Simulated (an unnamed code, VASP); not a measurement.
**HgTe: VASP beside the unnamed code**

File INCAR:

```
SYSTEM = HgTe
  PREC = Accurate
  ENCUT = 520
  EDIFF = 1E-7
  ISMEAR = -1
  SIGMA = 0.1
  LREAL = .FALSE.
  LASPH = .TRUE.
  NELM = 100
  ALGO = Fast
  ISIF = 2
  LWAVE = .FALSE.
  LCHARG = .TRUE.
  GGA = PS
  IVDW = 12
  LELF = .TRUE.
  LVHAR = .TRUE.
  NBANDS = 26
```

Contents of KPOINTS:

```
regular mesh
0
G
  4 4 4
  0 0 0
```

File POSCAR:

```
HgTe
1.0
    2.9925200000     -3.4669300000      0.0000000000
    2.9925200000      3.4669300000      0.0000000000
    0.0000000000      0.0000000000      5.7981600000
Hg Te
2 2
Direct
    0.3430500000      0.6569500000      0.7500000000
    0.6569500000      0.3430500000      0.2500000000
    0.7848100000      0.2151900000      0.7500000000
    0.2151900000      0.7848100000      0.2500000000
```

Input for the unnamed code:

```yaml
crystal:
  lattice:
    - [2.99252, -3.46693, 0.0]
    - [2.99252, 3.46693, 0.0]
    - [0.0, 0.0, 5.79816]
  atoms:
    - { symbol: Hg, position: [0.3430500000000001, 0.65695, 0.75] }
    - { symbol: Hg, position: [0.65695, 0.34304999999999997, 0.25] }
    - { symbol: Te, position: [0.78481, 0.21519, 0.75] }
    - { symbol: Te, position: [0.21519, 0.78481, 0.25] }
kpoints:
  mp_grid:
    grid: [4, 4, 4]
hamiltonian:
  xc: pbesol
  dispersion: d3bj
scf:
  occupations:
    method: fermi_dirac
    width: 0.1
```

Measurements of this composition are mostly on another form, of space group No. 216.

Alike in both runs: task single point; functional PBEsol; dispersion D3(BJ); k mesh 4 × 4 × 4; occupations fermi-dirac, width 0.1 eV; no spin polarisation.

```csv
,VASP,unnamed code
version,VASP 6.6.1,unnamed code
potentials or method,"VASP PAW PBE potentials, release 64 (Hg, Te)","plane waves, PAW"
plane-wave cutoff (eV),520,420
valence electrons in the cell,36,72
```

```csv
,VASP,unnamed code,unnamed code less VASP
dispersion energy (meV/atom),-391.8,-391.9,-0.12
```

The two sets of potentials don't hold the same shells in valence.

 The runs have no spin-orbit coupling, so splittings on Hg, Te are missing.

How long it took:

- unnamed code: 3.1 s of wall time on 1 thread of an Arm Neoverse V2.

Each run was timed once on a shared host, so it is rough. A run may also have computed things that aren't shown. The unnamed code was a development build.
